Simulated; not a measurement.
Molecular dynamics on a 1×2×2 supercell (32 atoms) of OsSi (P2_13), relaxed with r2SCAN. Forces come from PBEsol: a Langevin thermostat at fixed volume, 1300 K, steps of 1 fs. Spin polarisation is off, nuclei are classical, and the run is far too short for thermal averages.

```yaml
crystal:
  lattice:
    - [4.7578017591, 0.0, 0.0]
    - [0.0, 9.5156035183, 0.0]
    - [0.0, 0.0, 9.5156035183]
  atoms:
    - { symbol: Si, position: [0.1644514198, 0.1677742901, 0.3322257099] }
    - { symbol: Si, position: [0.3355485802, 0.3322257099, 0.0822257099] }
    - { symbol: Si, position: [0.6644514198, 0.0822257099, 0.1677742901] }
    - { symbol: Si, position: [0.8355485802, 0.4177742901, 0.4177742901] }
    - { symbol: Os, position: [0.8764047794, 0.3117976103, 0.1882023897] }
    - { symbol: Os, position: [0.6235952206, 0.1882023897, 0.4382023897] }
    - { symbol: Os, position: [0.3764047794, 0.4382023897, 0.3117976103] }
    - { symbol: Os, position: [0.1235952206, 0.0617976103, 0.0617976103] }
    - { symbol: Si, position: [0.1644514198, 0.1677742901, 0.8322257099] }
    - { symbol: Si, position: [0.3355485802, 0.3322257099, 0.5822257099] }
    - { symbol: Si, position: [0.6644514198, 0.0822257099, 0.6677742901] }
    - { symbol: Si, position: [0.8355485802, 0.4177742901, 0.9177742901] }
    - { symbol: Os, position: [0.8764047794, 0.3117976103, 0.6882023897] }
    - { symbol: Os, position: [0.6235952206, 0.1882023897, 0.9382023897] }
    - { symbol: Os, position: [0.3764047794, 0.4382023897, 0.8117976103] }
    - { symbol: Os, position: [0.1235952206, 0.0617976103, 0.5617976103] }
    - { symbol: Si, position: [0.1644514198, 0.6677742901, 0.3322257099] }
    - { symbol: Si, position: [0.3355485802, 0.8322257099, 0.0822257099] }
    - { symbol: Si, position: [0.6644514198, 0.5822257099, 0.1677742901] }
    - { symbol: Si, position: [0.8355485802, 0.9177742901, 0.4177742901] }
    - { symbol: Os, position: [0.8764047794, 0.8117976103, 0.1882023897] }
    - { symbol: Os, position: [0.6235952206, 0.6882023897, 0.4382023897] }
    - { symbol: Os, position: [0.3764047794, 0.9382023897, 0.3117976103] }
    - { symbol: Os, position: [0.1235952206, 0.5617976103, 0.0617976103] }
    - { symbol: Si, position: [0.1644514198, 0.6677742901, 0.8322257099] }
    - { symbol: Si, position: [0.3355485802, 0.8322257099, 0.5822257099] }
    - { symbol: Si, position: [0.6644514198, 0.5822257099, 0.6677742901] }
    - { symbol: Si, position: [0.8355485802, 0.9177742901, 0.9177742901] }
    - { symbol: Os, position: [0.8764047794, 0.8117976103, 0.6882023897] }
    - { symbol: Os, position: [0.6235952206, 0.6882023897, 0.9382023897] }
    - { symbol: Os, position: [0.3764047794, 0.9382023897, 0.8117976103] }
    - { symbol: Os, position: [0.1235952206, 0.5617976103, 0.5617976103] }
kpoints:
  mp_grid: { grid: [4, 2, 2] }
hamiltonian:
  xc: pbesol
scf:
  occupations: { method: fermi_dirac, width: 0.112 }
md:
  ensemble: nvt_langevin
  temperature: 1300
  timestep: 1.0
  n_steps: 20
  initial_velocities: maxwell_boltzmann
  seed: 7918
```

Run as `dft run input.yaml --threads 4 --pin off --max-ram 4608MiB --backend cpu --events-out ev --progress --plain --runs-dir out`. It ended after 7.6 min on 4 threads of Arm Neoverse N1, with other jobs on the host, load about 0.8 per core; peak host memory 2.5 GiB.

| step | t (fs) | T (K) | free energy F from step 0 (meV/atom) | kinetic energy (meV/atom) | largest force (eV/Å) |
| --- | --- | --- | --- | --- | --- |
| 0 | 0 | 1259 | 0.0 | 162.8 | 0.10 |
| 1 | 1 | 1312 | 0.6 | 169.6 | 0.38 |
| 2 | 2 | 1272 | 2.4 | 164.5 | 0.72 |
| 3 | 3 | 1284 | 5.3 | 166.0 | 1.07 |
| 4 | 4 | 1267 | 9.4 | 163.8 | 1.43 |
| 5 | 5 | 1261 | 14.5 | 163.0 | 1.78 |
| 6 | 6 | 1267 | 20.7 | 163.8 | 2.13 |
| 7 | 7 | 1185 | 27.8 | 153.1 | 2.53 |
| 8 | 8 | 1174 | 35.7 | 151.7 | 2.95 |
| 9 | 9 | 1162 | 44.4 | 150.2 | 3.37 |
| 10 | 10 | 1027 | 53.7 | 132.8 | 3.76 |
| 11 | 11 | 903 | 62.9 | 116.7 | 4.13 |
| 12 | 12 | 840 | 71.9 | 108.6 | 4.49 |
| 13 | 13 | 779 | 80.5 | 100.7 | 4.84 |
| 14 | 14 | 719 | 88.7 | 92.9 | 5.18 |

The temperature goes from 1259 K to 719 K in 14 fs. The thermostat hasn't had time to restore it. The atoms start on their lattice sites with kinetic energy alone, so much of it first passes into potential energy. By the last step the atoms have moved 0.10 Å in the root mean square, the drift of the whole cell taken out, 0.26 Å at most. The job's limit cut the run after 14 of 20 steps.

Positions (Å) and forces (eV/Å) at step 14:
```
Si   0.793   1.683   3.159     0.718  -1.361   0.033
Si   1.669   3.166   0.691    -1.275   0.907   1.830
Si   3.326   0.635   1.450    -4.250   0.387   2.940
Si   3.911   3.812   3.884     1.392   3.545   1.809
Os   4.197   2.969   1.801    -0.408  -0.602  -1.861
Os   2.973   1.817   4.212    -0.788  -2.019  -0.938
Os   1.741   4.180   2.984     0.408  -0.547  -0.864
Os   0.518   0.594   0.582     4.522   0.259  -1.608
Si   0.659   1.708   7.904     2.597  -1.937   1.708
Si   1.487   3.170   5.440     1.164  -0.185   0.475
Si   3.080   0.762   6.291     0.464   0.113   0.663
Si   3.978   3.995   8.754    -0.053   0.228  -0.319
Os   4.206   2.920   6.536    -2.270   1.654  -0.659
Os   2.998   1.840   8.968    -0.616  -0.981  -2.088
Os   1.800   4.221   7.689    -1.050  -1.831   1.308
Os   0.590   0.587   5.340    -0.155   0.992   0.354
Si   0.832   6.394   3.216    -1.423   0.214  -1.032
Si   1.655   7.963   0.673    -1.017   0.443   1.737
Si   3.195   5.573   1.682    -0.283  -0.315  -0.231
Si   4.043   8.766   3.976    -0.940  -1.062  -0.699
Os   4.195   7.734   1.762     0.605  -0.153   0.513
Os   2.916   6.517   4.154     1.811   0.715   1.261
Os   1.825   8.910   2.984    -0.056   1.221  -0.907
Os   0.579   5.318   0.601     0.235   0.426  -0.310
Si   0.793   6.381   7.925    -0.208  -0.250   0.163
Si   1.526   7.977   5.565     1.412  -1.459  -0.772
Si   3.152   5.418   6.400     1.348   1.897  -1.965
Si   4.032   8.819   8.533    -0.027  -0.471   1.835
Os   4.162   7.688   6.541    -0.539  -0.409  -0.861
Os   2.944   6.548   8.980     1.304  -0.230  -1.187
Os   1.814   8.929   7.762    -1.028   0.619  -0.421
Os   0.598   5.309   5.318    -1.592   0.193   0.092
```
